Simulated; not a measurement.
## Two inputs for ZnS with fluorine replacing S

This input was run with an electronic-structure code:

```yaml
crystal:
  lattice:
    - [7.622, 0.0, 0.0]
    - [-3.811, 6.6008456276, 0.0]
    - [0.0, 0.0, 12.468]
  atoms:
    - { symbol: Zn, position: [0.167078193, 0.3336279374, 0.008456583] }
    - { symbol: Zn, position: [0.1671044687, 0.3336797214, 0.5041886531] }
    - { symbol: Zn, position: [0.1651024225, 0.8326422799, 0.0035313165] }
    - { symbol: Zn, position: [0.1689000517, 0.8345706114, 0.5018425698] }
    - { symbol: Zn, position: [0.6680275252, 0.3355718417, 0.0035273492] }
    - { symbol: Zn, position: [0.6662049602, 0.3318663981, 0.5018506741] }
    - { symbol: Zn, position: [0.668027826, 0.8326425742, 0.0035304759] }
    - { symbol: Zn, position: [0.6662103927, 0.8345793527, 0.5018530477] }
    - { symbol: Zn, position: [0.3294711167, 0.1713016779, 0.2493932481] }
    - { symbol: Zn, position: [0.3336334229, 0.1670555539, 0.7547877605] }
    - { symbol: Zn, position: [0.3294666551, 0.6583633682, 0.2493906706] }
    - { symbol: Zn, position: [0.3336343093, 0.6667763068, 0.7547898074] }
    - { symbol: Zn, position: [0.8424084809, 0.1713129331, 0.2493832022] }
    - { symbol: Zn, position: [0.8339181259, 0.1670590622, 0.7547952344] }
    - { symbol: Zn, position: [0.8337759903, 0.6669964435, 0.2541110348] }
    - { symbol: Zn, position: [0.8337342237, 0.6669656508, 0.7510782729] }
    - { symbol: F, position: [0.1680671963, 0.3341280871, 0.180631185], spin: 1.0 }
    - { symbol: S, position: [0.1670634438, 0.3336326411, 0.6915340118] }
    - { symbol: S, position: [0.1660317106, 0.8331192148, 0.1903988437] }
    - { symbol: S, position: [0.1685558924, 0.8343767626, 0.6903721321] }
    - { symbol: S, position: [0.6676411293, 0.3347386803, 0.1903954563] }
    - { symbol: S, position: [0.6663229508, 0.3321449988, 0.6903815848] }
    - { symbol: S, position: [0.6676396036, 0.8331170307, 0.1903972927] }
    - { symbol: S, position: [0.6663238579, 0.8343788529, 0.6903851066] }
    - { symbol: S, position: [0.3324993552, 0.1682795922, 0.4379294191] }
    - { symbol: S, position: [0.332866783, 0.1678052434, 0.9435298796] }
    - { symbol: S, position: [0.3325081535, 0.6644693185, 0.4379280944] }
    - { symbol: S, position: [0.3328657295, 0.6652416737, 0.9435338685] }
    - { symbol: S, position: [0.8363134052, 0.168276044, 0.4379339505] }
    - { symbol: S, position: [0.8354534043, 0.1678205986, 0.9435456515] }
    - { symbol: S, position: [0.8337651667, 0.6670002439, 0.4412108461] }
    - { symbol: S, position: [0.833721764, 0.6669552369, 0.9389395649] }
magnetization:
  spin_polarized: true
kpoints:
  mp_grid: { grid: [3, 3, 2] }
scf:
  occupations: { method: fermi_dirac, width: 0.01 }
  convergence: { dr2_threshold: 0.0001 }
hamiltonian:
  xc: pbe
  pseudopotentials: { kind: paw }
output:
  forces: true
  stress: true
  populations: true
  efg:
    quadrupole_moments_barn: { Zn: 0.122, S: -0.0694 }
    contact_densities: true
```

```sh
dft run input.yaml --threads 4 --pin off --max-ram 10240MiB --backend cpu --events-out ev --progress --plain --runs-dir out
```

It converged. Of its output the block on the nuclei alone is shown, without the SCF iterations, energies, forces and stress (one atom of each set, the first 14 sets):

```
--- PAW observables at the nuclei: V_zz in 10²¹ V/m², potentials from the cell's mean, atoms counted from 1 ---
  atom   1  Zn V_zz =    +4.350002   η = 0.0006   by run symmetry: allowed   C_q = +12.8323 MHz
            electrostatic potential = -3941.423133 V   contact ρ = 166601.881012 e/Å³   contact ρ_s (e/Å³): all electrons +0.194741, valence +0.193862
  atom   2  Zn V_zz =    -0.193709   η = 0.0112   by run symmetry: allowed   C_q = -0.5714 MHz
            electrostatic potential = -3941.451723 V   contact ρ = 166603.675465 e/Å³   contact ρ_s (e/Å³): all electrons +0.007078, valence +0.007061
  atom   3  Zn V_zz =    -0.292849   η = 0.0875   by run symmetry: allowed   C_q = -0.8639 MHz
            electrostatic potential = -3941.439295 V   contact ρ = 166603.814949 e/Å³   contact ρ_s (e/Å³): all electrons -0.003792, valence -0.003747
  atom   4  Zn V_zz =    +0.141625   η = 0.6062   by run symmetry: allowed   C_q = +0.4178 MHz
            electrostatic potential = -3941.458402 V   contact ρ = 166603.858236 e/Å³   contact ρ_s (e/Å³): all electrons +0.000058, valence +0.000237
  atom   5  Zn V_zz =    -0.290731   η = 0.0866   by run symmetry: allowed   C_q = -0.8576 MHz
            electrostatic potential = -3941.439306 V   contact ρ = 166603.814773 e/Å³   contact ρ_s (e/Å³): all electrons -0.003822, valence -0.003776
  atom   8  Zn V_zz =    +0.141742   η = 0.6014   by run symmetry: allowed   C_q = +0.4181 MHz
            electrostatic potential = -3941.458534 V   contact ρ = 166603.860937 e/Å³   contact ρ_s (e/Å³): all electrons +0.000258, valence +0.000438
  atom   9  Zn V_zz =    +5.025915   η = 0.0133   by run symmetry: allowed   C_q = +14.8262 MHz
            electrostatic potential = -3941.481817 V   contact ρ = 166606.539453 e/Å³   contact ρ_s (e/Å³): all electrons +0.685182, valence +0.681755
  atom  10  Zn V_zz =    +0.340029   η = 0.5419   by run symmetry: allowed   C_q = +1.0031 MHz
            electrostatic potential = -3941.440325 V   contact ρ = 166603.805818 e/Å³   contact ρ_s (e/Å³): all electrons +0.016625, valence +0.016588
  atom  13  Zn V_zz =    +5.074201   η = 0.0122   by run symmetry: allowed   C_q = +14.9686 MHz
            electrostatic potential = -3941.481094 V   contact ρ = 166606.661130 e/Å³   contact ρ_s (e/Å³): all electrons +0.698636, valence +0.695130
  atom  14  Zn V_zz =    +0.342289   η = 0.5325   by run symmetry: allowed   C_q = +1.0097 MHz
            electrostatic potential = -3941.440256 V   contact ρ = 166603.806517 e/Å³   contact ρ_s (e/Å³): all electrons +0.016800, valence +0.016763
  atom  15  Zn V_zz =    -0.281457   η = 0.0070   by run symmetry: allowed   C_q = -0.8303 MHz
            electrostatic potential = -3941.461411 V   contact ρ = 166603.750348 e/Å³   contact ρ_s (e/Å³): all electrons -0.001726, valence -0.001707
  atom  16  Zn V_zz =    +0.360141   η = 0.0057   by run symmetry: allowed   C_q = +1.0624 MHz
            electrostatic potential = -3941.468575 V   contact ρ = 166603.950621 e/Å³   contact ρ_s (e/Å³): all electrons -0.000540, valence -0.000449
  atom  17  F  V_zz =    +2.186529   η = 0.0618   by run symmetry: allowed
            electrostatic potential = -737.661721 V   contact ρ = 3131.946263 e/Å³   contact ρ_s (e/Å³): all electrons +0.389925, valence +0.410982
  atom  18  S  V_zz =    +0.523861   η = 0.0018   by run symmetry: allowed   C_q = -0.8791 MHz
            electrostatic potential = -1632.906000 V   contact ρ = 19765.001345 e/Å³   contact ρ_s (e/Å³): all electrons -0.002512, valence -0.002479
```

Problem. Can these gradients be trusted, and how do they compare with a run on standard settings?

Solution. They agree with the standard run. Against the standard input the change is `scf.convergence.dr2_threshold`: not typed → 0.0001. A site carries the number of its first atom; V_zz in 10²¹ V/m².

| site | atom | V_zz standard | η standard | V_zz here | η here |
| --- | --- | --- | --- | --- | --- |
| Zn1 | 1 | 4.35 | 0.00 | 4.35 | 0.00 |
| Zn3 | 3 | -0.29 | 0.09 | -0.29 | 0.09 |
| Zn4 | 4 | 0.14 | 0.60 | 0.14 | 0.61 |
| Zn5 | 5 | -0.29 | 0.09 | -0.29 | 0.09 |
| Zn8 | 8 | 0.14 | 0.60 | 0.14 | 0.60 |
| Zn9 | 9 | 5.03 | 0.01 | 5.03 | 0.01 |
| Zn13 | 13 | 5.07 | 0.01 | 5.07 | 0.01 |
| F | 17 | 2.19 | 0.06 | 2.19 | 0.06 |
| S18 | 18 | 0.52 | 0.00 | 0.52 | 0.00 |
| S19 | 19 | 2.71 | 0.34 | 2.71 | 0.34 |
| S20 | 20 | 0.59 | 0.16 | 0.59 | 0.16 |
| S21 | 21 | 2.71 | 0.34 | 2.71 | 0.34 |

No V_zz moves by more than 0.01. The table leaves out 11 of the 23 sites, with |V_zz| up to 1.60; their tensors move by 0.01 at most along any direction. The statements above cover all sites. New warnings: force scf threshold loose. In the changed run the SCF threshold is loose, yet the gradients stay close to the reference.

On the reference run: The defect repeats with the cell of 32 atoms, so it feels its images: sites between two images don't show the values beside a lone defect, and zeros or small values of η there can come from the images' arrangement. S and Zn carry a gradient in the pure host already, so the values there aren't the defect's effect alone. The centre was started off its lattice site, so that it could distort. The defect cell has no gap above 0.1 eV on its mesh, so the values can hang on the smearing and the k-mesh. The run lost most of its start moments on F; a state with other moments may lie lower.

Time and hardware: of two timed runs behind this (inputs of 32 atoms), the shorter took 3.3 min of wall time and the longer 6.1 min, on 4 threads of Arm Neoverse V2. The machines were shared with other jobs. The program was a development build.
